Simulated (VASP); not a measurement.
# AlP: relaxation by Newton steps on RPA forces

AlP, P1 (no. 1), 2 atoms in the cell. PBE, RPA forces; PAW potentials P_GW, Al_GW (PBE set).

DAMP_NEWTON: 0.5.

## Input

INCAR:
```
  ALGO = RPAR
  DAMP_NEWTON = 0.5
  EDIFF = 1E-8
  ENCUT = 300
  GGA = PE
  ISIF = 0
  ISMEAR = 0
  LASPH = True
  LCHARG = False
  LFOCKSTD = True
  LREAL = False
  LRPAFORCE = True
  LWAVE = False
  MAXMEM = 3500
  NOMEGA = 8
  PREC = Accurate
  PRECFOCK = Normal
  SIGMA = 0.05
```

KPOINTS:
```
k-points
0
Gamma
  2 2 2
```

POSCAR.step1:
```
AlP
1.0
    0.0000000000      2.7255000000      2.7255000000
    2.7255000000      0.0000000000      2.7255000000
    2.7255000000      2.7255000000      0.0000000000
P Al
1 1
Direct
    0.7651080000      0.7421450000      0.7593780000
   -0.0068760000      0.0168390000     -0.0076690000
```

Commands (each step's output is kept before the next begins):
```
cat potpaw_PBE.64/P_GW/POTCAR potpaw_PBE.64/Al_GW/POTCAR > POTCAR
cp POSCAR.step1 POSCAR
mpirun -np 4 vasp_std > vasp.out
cp CONTCAR POSCAR
rm WAVECAR CHG
mpirun -np 4 vasp_std > vasp.out
cp CONTCAR POSCAR
rm WAVECAR CHG
mpirun -np 4 vasp_std > vasp.out
cp CONTCAR POSCAR
rm WAVECAR CHG
mpirun -np 4 vasp_std > vasp.out
```

## Result

Largest RPA force by step (eV/Å):

| Step | Force |
|---|---|
| 1 | 1.225 |
| 2 | 0.584 |
| 3 | 0.283 |
| 4 | 0.135 |

VASP 6.6.1 took 307 s on 4 cores (Intel Xeon 6975P-C (Granite Rapids)), a shared host.
